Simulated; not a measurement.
# Cancellation of cutoff errors in Al2O3

The calculation used DFT r2SCAN, scalar-relativistic, plane waves, PAW.

```yaml
crystal:
  lattice:
    - [1.50084, 0.86651, 5.76671]
    - [-1.50084, 0.86651, 5.76671]
    - [0.00000, -1.73302, 5.76671]
  atoms:
    - { symbol: Al, position: [0.80706, 0.80706, 0.80706] }
    - { symbol: Al, position: [0.30674, 0.30674, 0.30674] }
    - { symbol: O, position: [0.97183, 0.97183, 0.97183] }
    - { symbol: O, position: [0.41788, 0.41788, 0.41788] }
    - { symbol: O, position: [0.19349, 0.19349, 0.19349] }
```

| Item | Value |
| --- | --- |
| Γ-centred k-mesh | 12×12×12 |
| occupation rule | Gaussian smearing, 0.02 eV |
| spin treatment | unpolarised |

A second cell has all atoms moved and the lattice slightly strained:

```yaml
crystal:
  lattice:
    - [1.45262, 0.85879, 5.71103]
    - [-1.55860, 0.80210, 5.74713]
    - [-0.10208, -1.74329, 5.74146]
  atoms:
    - { symbol: Al, position: [0.78561, 0.78741, 0.84199] }
    - { symbol: Al, position: [0.32272, 0.29924, 0.30286] }
    - { symbol: O, position: [0.97287, 0.99355, 0.93801] }
    - { symbol: O, position: [0.41012, 0.43936, 0.40582] }
    - { symbol: O, position: [0.17268, 0.19290, 0.24597] }
```

It ran on a 10×10×10 mesh, another than the first cell's, which shifts the difference by nearly the same amount at every cutoff. Both were run at several values of the cutoff; energies per atom at zero smearing, errors against the largest value (600 eV), which isn't proved converged itself.

```csv
cutoff,"error, first cell (meV)","error, second cell (meV)"
200 eV,3992.04,3961.31
250 eV,1054.43,1071.39
300 eV,244.28,249.44
350 eV,48.20,47.73
500 eV,1.74,1.84
```

At the largest value the second cell lies 166.38 meV/atom above the first. What is the error of that difference at each value, and where does each quantity come within 1 meV/atom?

The error of the difference is the second cell's error less the first's:
```tsv
cutoff	difference (meV)	its error (meV)
200 eV	135.65	-30.72
250 eV	183.33	16.96
300 eV	171.54	5.16
350 eV	165.90	-0.47
500 eV	166.47	0.10
```

No value below the largest brings the first cell's total energy within 1 meV/atom, while the difference is there from 350 eV on. Most of the error cancels, by a factor of about 62 in the median. A missing short wave mostly misdescribes the region near each nucleus, which both cells share; what doesn't cancel comes largely from the change of volume and bonding.

This form isn't the usual stable structure of the compound.

Run times: 12 timed runs behind this (r2SCAN single point; inputs of 5 atoms) took 7.1 to 83 s of wall time each (median 29 s), on one thread of Intel Xeon Platinum 8488C (Sapphire Rapids). Launch command: `dft run input.yaml --threads 1 --pin off --max-ram 2560MiB --backend cpu --events-out ev --progress --plain --runs-dir out`. The hosts were shared, so the times are rough. The program was a development build.
